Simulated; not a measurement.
# NaScO₂: what symmetry allows forces and stress to be

```
Na Sc O
1.0
     1.52223    0.87886    5.54053
    -1.52223    0.87886    5.54053
     0.00000   -1.75772    5.54053
Na Sc O
1 1 2
Direct
  0.50000 0.50000 0.50000
  0.00000 0.00000 0.00000
  0.24896 0.24896 0.24896
  0.75104 0.75104 0.75104
```

The calculation used DFT PBEsol, scalar-relativistic, plane waves, PAW.

Settings: cutoff 420 eV, Γ-centred mesh 9×9×9 on the computed 4-atom cell, Gaussian smearing of 0.02 eV; no spin polarisation.

This distorted cell has space group R-3m, with 12 operations.

**Question.** Without a calculation: in which directions can each atom feel a force?

**Answer.** A force must be left unchanged by every operation that keeps its atom in place, so it lies in the space that those operations leave fixed. Atoms that the group maps onto each other feel forces of one size.
```json
{"atom": "Na1", "site symmetry": "-3m", "operations at the site": "12", "equivalent to atom": "1", "allowed force (Cartesian)": "none"}
{"atom": "Sc2", "site symmetry": "-3m", "operations at the site": "12", "equivalent to atom": "2", "allowed force (Cartesian)": "none"}
{"atom": "O3", "site symmetry": "3m", "operations at the site": "6", "equivalent to atom": "3", "allowed force (Cartesian)": "along (0.00, 0.00, 1.00)"}
{"atom": "O4", "site symmetry": "3m", "operations at the site": "6", "equivalent to atom": "3", "allowed force (Cartesian)": "along (0.00, 0.00, 1.00)"}
```

That leaves 1 independent force component of 12. A relaxation in this cell that keeps the symmetry moves the atoms in these directions alone.

**Question.** And the stress tensor?

**Answer.** It must be invariant under the point group, which leaves 2 independent components: yz, xz, xy vanish; xx = yy.

**Question.** Do the computed values obey this?

**Answer.** Yes. Forces (eV/Å):
```
Na1  0.000  0.000  0.000
Sc2  0.000  0.000  0.000
O3   0.000  0.000  4.219
O4   0.000  0.000 -4.219
```

Stress (GPa, compression positive, xx yy zz yz xz xy): 6.30 6.30 -24.58 0.00 0.00 0.00. The program imposes the same operations on density, forces and stress, so this confirms the analysis and is no independent test of the calculation.

Run time: the PBEsol single point behind this (4 atoms in its input) took 4.3 s of wall time on one thread (processor not recorded). Launch command: `dft run input.yaml --threads 1 --pin off --max-ram 1331MiB --backend cpu --events-out ev --progress --plain --runs-dir out`. The program was a development build.
